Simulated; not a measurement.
# CuO (P1): a series of runs

Aim: see how the results for CuO move with the level of theory and the settings. Levels: PBE, PBE+U, PBEsol+U. Tasks: band structure.

Program: an electronic-structure code. These are calculated values, not measurements. Logs are shortened: lines on timing, memory, paths and dates and some standing lists are left out, and cuts for length are marked.

### Step 1. The structure

The typed cell holds 4 atoms: a = 2.988 Å, b = 2.816 Å, c = 5.493 Å, α = 74.89°, β = 74.25°, γ = 66.24°.

The cell comes from a database or a generator and needn't be the stable form of this composition.

### Step 2. Band structure, PBE

Input file input.yaml:

```yaml
crystal:
  lattice:
    - [0.18960382, -2.17228837, -2.0431441]
    - [-2.01972352, 0.10629521, -1.95983549]
    - [2.38320037, 2.28583939, -4.38944304]
  atoms:
    - { symbol: Cu, position: [0.45623224, 0.53068563, 0.48541174] }
    - { symbol: Cu, position: [0.97428428, 0.98586739, 0.0243612] }
    - { symbol: O, position: [0.80166267, 0.74472112, 0.73928024] }
    - { symbol: O, position: [0.26782081, 0.23872587, 0.25094681] }
hamiltonian:
  xc: pbe
  pseudopotentials: { kind: paw }
kpoints:
  mp_grid: { grid: [10, 10, 5] }
  band_path:
    path:
      - [[0.0, 0.0, -0.5], [0.0, 0.0, 0.0], [-0.5, 0.0, 0.0]]
      - [[-0.5, 0.0, -0.5], [0.0, 0.0, 0.0], [0.5, 0.5, 0.5]]
      - [[0.5, 0.5, 0.0], [0.0, 0.0, 0.0], [0.0, 0.5, 0.5]]
      - [[0.0, 0.5, 0.0], [0.0, 0.0, 0.0]]
    npoints: 14
scf:
  occupations: { method: fermi_dirac, width: 0.05 }
  n_extra_bands: 10
output:
  forces: true
  stress: true
  eigenvalues: true
  fatbands: false
```

Potentials or basis: built-in PAW.

Run with:

```bash
> dft run input.yaml --threads 2 --pin off --max-ram 5632MiB --backend cpu --events-out ev --progress --plain --runs-dir out
```

The log of the run:

```text
Warning: RAYON_NUM_THREADS=2 ignored (pool sized by the plan → 2); use --threads N
scf.n_extra_bands = 10 over 25 filled bands (N_el = 50.0): the run solves 35 bands
Engine: dft, aarch64-unknown-linux-gnu
Pseudopotentials: kind: paw
Pseudopotential: Cu, paw, valence charge 19, recommended cutoff 420 eV (normal), Cu.paw
Pseudopotential: O, paw, valence charge 6, recommended cutoff 420 eV (normal), O.paw
Functional definition: PBE
  parameter kappa = 0.804
  parameter beta = 0.06672455060314922
  exchange = pbe_x(kappa = kappa, mu = beta*pi^2/3)
  correlation = pbe_c(beta = beta)
Crystal: 4 atoms, lattice volume = 40.116 Å³
Basis set: ecut = 420 eV, 785 PW (Γ), exchange–correlation on 40×40×80 points (8 copies of the dense FFT grid, shifted against one another)
Bands: 35, of which v1, the nominal top of the filled ones, is band 25 counted from 1 (24 counted from 0)
Symmetry: 1 space group operations
Space group: P1 (ITA 1), of the structure as read, at distance tolerance 3.4e-5 Å
k-points: 252 of 500 (time reversal used)
Non-local potential: Cu, projectors of the file, l = 0: 3, l = 1: 2, l = 2: 3, l = 3: 1
Non-local potential: O, projectors of the file, l = 0: 2, l = 1: 2, l = 2: 1
PAW form: soft (Blöchl's): semilocal exchange-correlation on the pseudo side does not see the compensation charge
PAW one-centre angular grid: Cu, 590 points (default); XC on 64 Gauss nodes
PAW one-centre angular grid: O, 110 points (default); XC on 64 Gauss nodes
Initial density: superposition of atomic densities (neutral atoms: chi_scale 0, normalization atom), corrected by the library's trained network
Initial wavefunctions: pseudopotential atomic-orbital guess
Functional: x = pbe(κ = 0.804, μ = 0.2195149727645171), c = pbe(β = 0.06672455060314922)
SCF iter   1: F=—  HF=-14381.401476 eV  |F-HF|=—  |Δ(HF+E_count)|=         —  Δρ=3.34e-3  dr2=1.93e-3  ethr=1.77e-3  ⟨swp⟩=5.2  Hψ=32029  notcnv=0  defer=219
preconditioner: auto → Kerker (q_TF=auto, 2.830 Å⁻¹)  [metal: Δε(μ)=0.002 eV  Ē_g=15.107 eV  σ=0.050 eV  W_gap=0.01  n_scr=18 (ndim 8)  ℏωp=34.2 eV  f_vac=0.002  D(μ)=3.65/eV (n_scr^D=42)]
SCF iter   2: F=—  HF=-14381.401641 eV  |F-HF|=—  |Δ(HF+E_count)|=   1.65e-4  Δρ=1.49e-3  dr2=4.17e-4  ethr=3.85e-6  ⟨swp⟩=2.0  Hψ=15097  notcnv=0  defer=353
SCF iter   3: F=—  HF=-14381.401700 eV  |F-HF|=—  |Δ(HF+E_count)|=   5.98e-5  Δρ=4.43e-4  dr2=5.96e-5  ethr=8.33e-7  ⟨swp⟩=1.0  Hψ=8343  notcnv=0  defer=353
SCF iter   4: F=—  HF=-14381.401694 eV  |F-HF|=—  |Δ(HF+E_count)|=   6.08e-6  Δρ=1.50e-4  dr2=8.98e-6  ethr=1.19e-7  ⟨swp⟩=2.2  Hψ=12319  notcnv=0  defer=353
SCF iter   5: F=—  HF=-14381.401695 eV  |F-HF|=—  |Δ(HF+E_count)|=   6.23e-7  Δρ=5.59e-5  dr2=2.24e-6  ethr=1.80e-8  ⟨swp⟩=2.0  Hψ=10894  notcnv=0  defer=353
SCF iter   6: F=—  HF=-14381.401695 eV  |F-HF|=—  |Δ(HF+E_count)|=   2.11e-7  Δρ=3.42e-5  dr2=4.90e-7  ethr=4.48e-9  ⟨swp⟩=2.3  Hψ=12198  notcnv=0  defer=353
SCF iter   7: F=—  HF=-14381.401695 eV  |F-HF|=—  |Δ(HF+E_count)|=   4.62e-8  Δρ=1.14e-5  dr2=1.46e-7  ethr=9.80e-10  ⟨swp⟩=2.7  Hψ=13465  notcnv=0  defer=353
SCF iter   8: F=-14381.401695 eV  HF=-14381.401695 eV  |F-HF|=1.59e-8  |Δ(HF+E_count)|=   6.04e-9  Δρ=4.56e-6  dr2=1.73e-8  ethr=2.00e-10  ⟨swp⟩=7.6  Hψ=33395  notcnv=0
SCF 1 converged in 8 iterations: F = -14381.401695 eV  dr2 = 1.73e-8
NSCF: frozen V_eff on 102 k-points
SCF converged after 8 iterations
Free energy (F): -14381.401695 eV
Harris-Foulkes:  -14381.401695 eV  (|F-HF|=1.59e-8)
Internal energy: -14381.371561 eV  (E = F + TS)
E sigma→0 (E₀):  -14381.386628 eV
Entropy (-TS):   -0.030134 eV (-7.533 meV/atom)
Fermi energy:    12.007265 eV
--- Per-component energies (eV) ---
  E_band       = -837.495838
  E_kinetic    = 938.935661
  E_local      = -9503.895863  (includes V_loc(G=0)·N_el)
  E_nonlocal   = 886.866663
  E_hartree    = 4118.382269
  E_xc         = -321.842146
  E_vxc        = -413.047749  (∫ρ·V_xc dr)
  E_paw        = -3646.240995  (= ΣΔE_a)
  E_vpaw       = -983.121823  (= ΣTr[D̂ρ^β])
  E_aug_tail   = 0.005241  (compensation charges beyond the density's cutoff)
  E_ewald      = -6853.582391
  E_smearing   = -0.030134  (= −TS)
  E_closure    = 0.000000  (closes the sum)
  Σ components = -14381.401695   (vs F -14381.401695, Δ=0.00e0)
--- Forces (eV/Å), atoms counted from 1 ---
  atom   1  Cu     1.09526297     0.03394535    -1.23867513
  atom   2  Cu    -0.77581034    -1.01786273     0.59317439
  atom   3  O      0.06583678     0.56743552     0.03466265
  atom   4  O     -0.38529995     0.41647749     0.61084879
  max |Σ_I F_I| component: 1.07e-5 eV/Å
--- Stress (GPa, compression-positive) ---
       -4.121449       1.223019       7.765473
        1.223021      -2.967029       1.872365
        7.765475       1.872368      -3.744129
  P = ⅓ Tr σ = -3.6109 GPa (-36.109 kbar)
--- Band table (eV; the first three rows and the last of 252) ---
  k-point 0: bands = ["-100.1225", "-99.9895", "-57.5239", "-57.5056", "-57.4754", "-57.4671", "-57.3735", "-57.2750", "-7.3668", "-5.8611", "4.7694", "7.2577", "7.6793", "8.8304", "8.9787", "9.4664", "9.5832", "9.9032", "10.0483", "10.2065", "10.3340", "10.5190", "10.8905", "11.0539", "12.3422", "12.6231", "13.0854", "18.0676", "20.2895", "25.6072", "28.1263", "28.4333", "29.1719", "30.1182", "31.7759"]
  k-point 1: bands = ["-100.1224", "-99.9894", "-57.5238", "-57.5055", "-57.4754", "-57.4672", "-57.3735", "-57.2750", "-7.3196", "-5.9330", "5.0485", "7.3040", "7.7243", "8.2528", "9.0119", "9.3474", "9.5576", "9.8773", "9.9792", "10.1009", "10.2167", "10.5049", "11.1211", "11.2878", "12.2739", "12.5102", "13.7559", "17.5608", "20.8605", "25.8345", "26.5302", "28.4083", "29.1380", "30.8929", "31.7656"]
  k-point 2: bands = ["-100.1225", "-99.9895", "-57.5237", "-57.5056", "-57.4753", "-57.4673", "-57.3735", "-57.2750", "-7.2319", "-6.0597", "5.7570", "7.0388", "7.6161", "7.8967", "8.6652", "9.1259", "9.6295", "9.8839", "9.9466", "10.0449", "10.1535", "10.3512", "11.6036", "11.7280", "12.0418", "12.2002", "15.0456", "16.4833", "22.1402", "24.2916", "26.5071", "28.3167", "29.1564", "30.6227", "31.5715"]
  k-point 251: bands = ["-100.1210", "-99.9880", "-57.5279", "-57.5156", "-57.4823", "-57.4772", "-57.3816", "-57.2783", "-6.2907", "-5.1830", "5.2993", "6.5454", "6.7777", "7.0101", "7.7543", "8.2392", "9.5484", "10.0577", "10.3406", "10.4262", "10.6409", "10.7965", "11.0301", "11.4364", "11.7336", "12.0425", "18.1959", "18.8721", "20.7546", "21.2484", "23.5721", "23.8272", "25.0801", "26.0999", "29.3175"]
```

Run time: 24 s. Hardware: 2 threads of Arm Neoverse V1, shared host; peak memory 0.5 GiB.

What came out:

```yaml
Free_energy: -14381.4017 eV
Pressure: -3.6 GPa
Largest_force: 1.654 eV/Å
Band_gap_on_the_k_mesh: none (metal or under the smearing width)
```

Forces in eV/Å, atoms in the order of the input:
```
Cu   1.095  0.034 -1.239
Cu  -0.776 -1.018  0.593
O    0.066  0.567  0.035
O   -0.385  0.416  0.611
```

Levels at the corners of the path, in eV from the Fermi level:
| point | band 20 | band 21 | band 22 | band 23 | band 24 | band 25 | band 26 | band 27 | band 28 | band 29 |
| --- | --- | --- | --- | --- | --- | --- | --- | --- | --- | --- |
| X | -1.96 | -1.87 | -1.69 | -0.22 | -0.13 | -0.10 | 0.05 | 3.52 | 4.02 | 10.63 |
| Γ | -1.80 | -1.67 | -1.49 | -1.12 | -0.95 | 0.33 | 0.62 | 1.08 | 6.06 | 8.28 |
| Y | -1.62 | -1.47 | -1.37 | -0.94 | -0.61 | -0.28 | -0.17 | 6.52 | 6.91 | 8.16 |
| L | -1.68 | -1.59 | -1.56 | -1.50 | -1.34 | 0.43 | 0.72 | 5.04 | 5.91 | 8.28 |
| Γ | -1.80 | -1.67 | -1.49 | -1.12 | -0.95 | 0.33 | 0.62 | 1.08 | 6.06 | 8.28 |
| Z | -1.58 | -1.34 | -1.22 | -0.72 | -0.61 | -0.29 | -0.17 | 6.36 | 7.05 | 8.64 |
| N | -1.63 | -1.60 | -1.53 | -1.40 | -1.12 | 0.47 | 0.79 | 5.09 | 5.59 | 9.81 |
| Γ | -1.80 | -1.67 | -1.49 | -1.12 | -0.95 | 0.33 | 0.62 | 1.08 | 6.06 | 8.28 |
| M | -1.66 | -1.62 | -1.51 | -1.44 | -1.19 | 0.31 | 0.73 | 5.34 | 5.73 | 9.02 |
| R | -1.70 | -1.37 | -1.24 | -0.90 | -0.66 | -0.23 | -0.17 | 6.82 | 7.04 | 8.53 |
| Γ | -1.80 | -1.67 | -1.49 | -1.12 | -0.95 | 0.33 | 0.62 | 1.08 | 6.06 | 8.28 |

Caveat: the pressure holds a Pulay correction of +0.7 GPa for the finite cutoff; the run has no spin polarisation; semilocal functionals often make such compounds metallic where correlation or magnetic order opens a gap, which also shifts bond lengths; forces of over 1 eV/Å show positions far from the minimum, so gaps and moduli don't describe the material at rest.

### Step 3. Band structure, PBE+U

input.yaml: that of step 2 with these lines changed.

```diff
@@ -13,2 +13,3 @@
   pseudopotentials: { kind: paw }
+  hubbard: { sites: [{ species: Cu, l: d, u_eff: 5.3 }] }
 kpoints:
```

Potentials or basis: built-in PAW.

Run with:

```bash
> dft run input.yaml --threads 2 --pin off --max-ram 5632MiB --backend cpu --events-out ev --progress --plain --runs-dir out
```

The log of the run:

```text
Warning: RAYON_NUM_THREADS=2 ignored (pool sized by the plan → 2); use --threads N
Cu: projections on atomic orbitals take those of the free atom [Ne] 3s2 3p6 3d10 4s1, of charge +0.00 (hamiltonian.pseudopotentials.projection_atoms); the dataset's partial waves leave at most 2.0e-6 of an orbital's norm unspanned inside its sphere
O: projections on atomic orbitals take those of the free atom [He] 2s2 2p4, of charge +0.00 (hamiltonian.pseudopotentials.projection_atoms); the dataset's partial waves leave at most 1.9e-8 of an orbital's norm unspanned inside its sphere
scf.n_extra_bands = 10 over 25 filled bands (N_el = 50.0): the run solves 35 bands
[... 9 set-up lines as earlier in the session ...]
Crystal: 4 atoms, lattice volume = 40.116 Å³
Basis set: ecut = 420 eV, 785 PW (Γ), exchange–correlation on 40×40×80 points (8 copies of the dense FFT grid, shifted against one another)
Bands: 35, of which v1, the nominal top of the filled ones, is band 25 counted from 1 (24 counted from 0)
[... 2 set-up lines as earlier in the session ...]
k-points: 252 of 500 (time reversal used)
[... 5 set-up lines as earlier in the session ...]
Initial density: superposition of atomic densities (chi_scale 0.1, normalization cell, long waves of neutral atoms under a Hubbard term (reshape's long-wave potential 0.07 eV rms, cloud 1.98 Å wide))
[... 2 set-up lines as earlier in the session ...]
SCF iter   1: F=—  HF=-14379.664012 eV  |F-HF|=—  |Δ(HF+E_count)|=         —  Δρ=1.34e-1  dr2=6.84e0  ethr=3.10e-3  ⟨swp⟩=4.8  Hψ=31321  notcnv=0  defer=131
preconditioner: auto → Kerker (q_TF=auto, 2.830 Å⁻¹)  [metal: Δε(μ)=0.008 eV  Ē_g=16.751 eV  σ=0.050 eV  W_gap=0.04  n_scr=18 (ndim 8)  ℏωp=34.2 eV  f_vac=0.000  D(μ)=2.57/eV (n_scr^D=28)]
SCF iter   2: F=—  HF=-14379.657010 eV  |F-HF|=—  |Δ(HF+E_count)|=   7.00e-3  Δρ=1.21e-1  dr2=4.86e0  ethr=3.10e-3  ⟨swp⟩=2.9  Hψ=18227  notcnv=0  defer=512
SCF iter   3: F=—  HF=-14378.954902 eV  |F-HF|=—  |Δ(HF+E_count)|=   7.02e-1  Δρ=2.78e-2  dr2=1.49e-1  ethr=3.10e-3  ⟨swp⟩=2.0  Hψ=15567  notcnv=0  defer=494
SCF iter   4: F=—  HF=-14379.146360 eV  |F-HF|=—  |Δ(HF+E_count)|=   1.91e-1  Δρ=3.28e-2  dr2=3.17e-1  ethr=2.98e-4  ⟨swp⟩=2.1  Hψ=14584  notcnv=0  defer=493
SCF iter   5: F=—  HF=-14379.180744 eV  |F-HF|=—  |Δ(HF+E_count)|=   3.44e-2  Δρ=4.27e-2  dr2=5.82e-1  ethr=2.98e-4  ⟨swp⟩=2.1  Hψ=18966  notcnv=0  defer=493
SCF iter   6: F=—  HF=-14379.128361 eV  |F-HF|=—  |Δ(HF+E_count)|=   5.24e-2  Δρ=1.49e-2  dr2=8.20e-2  ethr=2.98e-4  ⟨swp⟩=2.0  Hψ=13941  notcnv=0  defer=493
SCF iter   7: F=—  HF=-14379.120584 eV  |F-HF|=—  |Δ(HF+E_count)|=   7.78e-3  Δρ=3.52e-3  dr2=3.54e-3  ethr=1.64e-4  ⟨swp⟩=2.0  Hψ=10417  notcnv=0  defer=493
SCF iter   8: F=—  HF=-14379.120159 eV  |F-HF|=—  |Δ(HF+E_count)|=   4.25e-4  Δρ=1.88e-3  dr2=1.93e-3  ethr=7.08e-6  ⟨swp⟩=2.4  Hψ=12585  notcnv=0  defer=493
SCF iter   9: F=—  HF=-14379.120125 eV  |F-HF|=—  |Δ(HF+E_count)|=   3.42e-5  Δρ=4.75e-4  dr2=9.78e-5  ethr=3.86e-6  ⟨swp⟩=1.0  Hψ=8772  notcnv=0  defer=493
SCF iter  10: F=—  HF=-14379.120155 eV  |F-HF|=—  |Δ(HF+E_count)|=   2.94e-5  Δρ=4.52e-4  dr2=9.79e-5  ethr=1.96e-7  ⟨swp⟩=2.7  Hψ=12977  notcnv=0  defer=493
SCF iter  11: F=—  HF=-14379.120148 eV  |F-HF|=—  |Δ(HF+E_count)|=   6.04e-6  Δρ=1.69e-4  dr2=1.24e-5  ethr=1.96e-7  ⟨swp⟩=1.0  Hψ=8348  notcnv=0  defer=493
SCF iter  12: F=—  HF=-14379.120148 eV  |F-HF|=—  |Δ(HF+E_count)|=   3.36e-7  Δρ=7.79e-5  dr2=2.84e-6  ethr=2.47e-8  ⟨swp⟩=1.3  Hψ=9414  notcnv=0  defer=493
SCF iter  13: F=—  HF=-14379.120148 eV  |F-HF|=—  |Δ(HF+E_count)|=   1.04e-8  Δρ=7.69e-5  dr2=1.91e-6  ethr=5.67e-9  ⟨swp⟩=1.0  Hψ=8327  notcnv=0  defer=493
SCF iter  14: F=—  HF=-14379.120148 eV  |F-HF|=—  |Δ(HF+E_count)|=   1.34e-8  Δρ=8.01e-5  dr2=2.10e-6  ethr=3.82e-9  ⟨swp⟩=2.0  Hψ=10965  notcnv=0  defer=493
SCF iter  15: F=—  HF=-14379.120148 eV  |F-HF|=—  |Δ(HF+E_count)|=   1.47e-7  Δρ=4.61e-5  dr2=7.42e-7  ethr=3.82e-9  ⟨swp⟩=1.0  Hψ=8368  notcnv=0  defer=493
SCF iter  16: F=-14379.120148 eV  HF=-14379.120148 eV  |F-HF|=5.46e-8  |Δ(HF+E_count)|=   5.72e-8  Δρ=1.34e-5  dr2=6.45e-8  ethr=2.00e-10  ⟨swp⟩=7.3  Hψ=38365  notcnv=0
SCF 1 converged in 16 iterations: F = -14379.120148 eV  dr2 = 6.45e-8
NSCF: frozen V_eff on 102 k-points
SCF converged after 16 iterations
Free energy (F): -14379.120148 eV
Harris-Foulkes:  -14379.120148 eV  (|F-HF|=5.46e-8)
Internal energy: -14379.093151 eV  (E = F + TS)
E sigma→0 (E₀):  -14379.106650 eV
Entropy (-TS):   -0.026997 eV (-6.749 meV/atom)
Fermi energy:    11.178389 eV
--- Per-component energies (eV) ---
  E_band       = -865.610330
  E_kinetic    = 941.298223
  E_local      = -9535.557408  (includes V_loc(G=0)·N_el)
  E_nonlocal   = 898.745326
  E_hartree    = 4145.915448
  E_xc         = -321.071795
  E_vxc        = -412.025376  (∫ρ·V_xc dr)
  E_hubbard    = 1.996844  (on-site DFT+U / exact-exchange correction)
  E_vhub       = -46.786829  (the Hubbard potential's part of the band-sum identity)
  E_paw        = -3656.842616  (= ΣΔE_a)
  E_vpaw       = -1003.116676  (= ΣTr[D̂ρ^β])
  E_aug_tail   = 0.005217  (compensation charges beyond the density's cutoff)
  E_ewald      = -6853.582391
  E_smearing   = -0.026997  (= −TS)
  E_closure    = -0.000000  (closes the sum)
  Σ components = -14379.120148   (vs F -14379.120148, Δ=0.00e0)
--- Forces (eV/Å), atoms counted from 1 ---
  atom   1  Cu     1.08430519    -0.17667418    -1.22224164
  atom   2  Cu    -0.70447666    -1.04540968     0.48307621
  atom   3  O      0.04423769     0.63677978     0.01750320
  atom   4  O     -0.42407718     0.58527130     0.72167140
  max |Σ_I F_I| component: 3.28e-5 eV/Å
--- Stress (GPa, compression-positive) ---
       -1.345848       1.126976       6.608642
        1.126976       0.559574       1.326053
        6.608641       1.326052      -0.834233
  P = ⅓ Tr σ = -0.5402 GPa (-5.402 kbar)
--- Band table (eV; the first three rows and the last of 252) ---
  k-point 0: bands = ["-99.4021", "-99.2749", "-56.8170", "-56.8070", "-56.8045", "-56.7780", "-56.6782", "-56.5440", "-7.5809", "-6.2575", "4.1953", "6.1180", "6.6790", "7.2527", "7.3961", "7.7347", "7.8125", "8.1095", "8.2834", "8.4630", "8.9167", "9.5174", "10.1366", "10.3717", "11.5336", "11.8815", "13.0394", "18.0423", "20.1813", "25.6733", "28.2145", "28.5010", "29.2169", "30.1882", "31.8926"]
  k-point 1: bands = ["-99.4019", "-99.2747", "-56.8168", "-56.8070", "-56.8047", "-56.7780", "-56.6782", "-56.5441", "-7.5299", "-6.3304", "4.4442", "6.1738", "6.7266", "7.0318", "7.3641", "7.7281", "7.8189", "8.0744", "8.2531", "8.3404", "8.7906", "9.1868", "10.3266", "10.5708", "11.4554", "11.7674", "13.6826", "17.4964", "20.8034", "25.9071", "26.5917", "28.4988", "29.1816", "30.9846", "31.8589"]
  k-point 2: bands = ["-99.4016", "-99.2745", "-56.8166", "-56.8070", "-56.8049", "-56.7780", "-56.6783", "-56.5441", "-7.4324", "-6.4625", "5.0624", "6.0828", "6.6226", "6.9043", "7.2169", "7.7023", "7.7957", "8.0389", "8.1855", "8.2175", "8.4852", "8.8942", "10.7544", "10.9940", "11.2123", "11.4582", "14.9538", "16.3840", "22.1423", "24.3391", "26.5959", "28.3408", "29.2680", "30.7002", "31.6498"]
  k-point 251: bands = ["-99.4004", "-99.2732", "-56.8259", "-56.8180", "-56.8128", "-56.7842", "-56.6852", "-56.5473", "-6.6158", "-5.6870", "4.7146", "5.7607", "5.9729", "6.0493", "6.6807", "7.2369", "7.8349", "8.1505", "8.3834", "8.4724", "9.0485", "9.2826", "9.9539", "10.4791", "10.8276", "11.2010", "18.2504", "18.8892", "20.7840", "21.2393", "23.5728", "23.7987", "25.1195", "26.1151", "29.3527"]
Occupation matrices written to <dir>
```

Wall time 38 s (2 threads of Arm Neoverse V1, shared host); peak memory 0.66 GiB.

Results:

| Quantity | Value |
| --- | --- |
| Free energy | -14379.1201 eV |
| Pressure | -0.5 GPa |
| Largest force | 1.643 eV/Å |
| Band gap on the k mesh | none (metal or under the smearing width) |

Forces in eV/Å, atoms in the order of the input:
```
Cu   1.084 -0.177 -1.222
Cu  -0.704 -1.045  0.483
O    0.044  0.637  0.018
O   -0.424  0.585  0.722
```

Levels at the corners of the path, in eV from the Fermi level:
| point | band 21 | band 22 | band 23 | band 24 | band 25 | band 26 | band 27 | band 28 |
| --- | --- | --- | --- | --- | --- | --- | --- | --- |
| X | -2.74 | -2.32 | -0.27 | -0.10 | -0.01 | 0.13 | 4.27 | 4.74 |
| Γ | -2.26 | -1.66 | -1.04 | -0.81 | 0.36 | 0.70 | 1.86 | 6.86 |
| Y | -2.35 | -2.22 | -1.26 | -0.76 | -0.23 | -0.14 | 7.34 | 7.69 |
| L | -2.49 | -2.14 | -2.11 | -1.68 | 0.45 | 0.81 | 5.98 | 6.73 |
| Γ | -2.26 | -1.66 | -1.04 | -0.81 | 0.36 | 0.70 | 1.86 | 6.86 |
| Z | -2.06 | -1.94 | -0.87 | -0.80 | -0.36 | -0.21 | 7.23 | 7.90 |
| N | -2.54 | -2.12 | -1.76 | -1.71 | 0.47 | 0.86 | 5.98 | 6.51 |
| Γ | -2.26 | -1.66 | -1.04 | -0.81 | 0.36 | 0.70 | 1.86 | 6.86 |
| M | -2.35 | -2.14 | -1.92 | -1.68 | 0.33 | 0.80 | 6.25 | 6.60 |
| R | -2.24 | -2.06 | -1.14 | -0.84 | -0.24 | -0.18 | 7.65 | 7.86 |
| Γ | -2.26 | -1.66 | -1.04 | -0.81 | 0.36 | 0.70 | 1.86 | 6.86 |

Eigenvalues of the final occupation matrices:
```
  site  spin  trace               eigenvalues
site 1     1   4.78  0.89 0.90 1.00 1.00 1.00
site 2     1   4.80  0.87 0.94 1.00 1.00 1.00
```

Caveat: the pressure holds a Pulay correction of +0.8 GPa for the finite cutoff; the run has no spin polarisation; U without spin polarisation on a metal has little footing; forces of over 1 eV/Å show positions far from the minimum, so gaps and moduli don't describe the material at rest.

(Part 1 of 2 ends here.)
